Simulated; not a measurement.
A Na₂BiO₃ cell: a crystal with Bi and Na atoms exchanged, relaxed.

```
CELL_PARAMETERS angstrom
-5.89279 0.00066 -0.12494
-0.99712 5.06776 -5.52259
-0.99601 -5.06853 -5.52347
ATOMIC_POSITIONS crystal
Bi 0.14126 0.97221 0.79231
Na 0.62173 0.43925 0.30103
Bi 0.14102 0.62507 0.13938
Na 0.62167 0.13434 0.60598
Na 0.37840 0.89723 0.36835
Bi 0.86211 0.37734 0.88197
Na 0.37629 0.53256 0.69951
Na 0.85706 0.05625 0.22311
Na 0.13104 0.28254 0.44972
Na 0.62426 0.80023 0.96766
Na 0.37851 0.20165 0.06400
Bi 0.86200 0.71524 0.54444
O 0.98574 0.34907 0.13061
O 0.53469 0.81784 0.65636
O 0.23110 0.90750 0.07407
O 0.77720 0.43800 0.60476
O 0.53521 0.48957 0.98449
O 0.98560 0.96389 0.51570
O 0.48862 0.17322 0.33987
O 0.98198 0.64717 0.81366
O 0.78952 0.72769 0.27027
O 0.19972 0.25264 0.76520
O 0.19976 0.59835 0.41951
O 0.78935 0.10357 0.89475
```

Level of theory: DFT r2SCAN, scalar-relativistic, plane waves, PAW.

Settings: cutoff 500 eV, Γ-centred mesh 6×5×5 on the computed 24-atom cell, Gaussian smearing of 0.02 eV; no spin polarisation.

Problem. Describe its local order.

Solution. Counting as bonded all pairs within 1.2 times the summed covalent radii, but none from a metal cation to another cation:

```
atom → neighbour mean count mean length (Å) spread (Å)
          Bi → O        5.50             2.24        0.14
          Na → O        6.00             2.48        0.11
          O → Bi        1.83             2.24        0.14
          O → Na        4.00             2.48        0.11
```

Angles between all pairs of such bonds at an atom (mean ± spread): 107 ± 33° at Bi, 106 ± 33° at Na, 105 ± 32° at O.

Problem. Does it have a gap?

Solution. It has a gap on the mesh of 0.57 eV. Levels at Γ next to the Fermi level (eV from it): -2.42, -2.10, -1.35, -0.45, -0.39, -0.31, 0.72, 0.73, 3.15, 3.26, 3.56, 4.12. It lies 1.44 eV/atom below the elements' standard states (static lattices, no corrections for gases).

Spin-orbit coupling is left out, which matters for the bands of heavy elements. An odd mesh misses points on the zone edge, so a gap read on it can be too wide.

Cost: 2 runs of about 34 core-minutes in all (earlier runs that led there not counted), on Arm Neoverse V2 (shared hosts).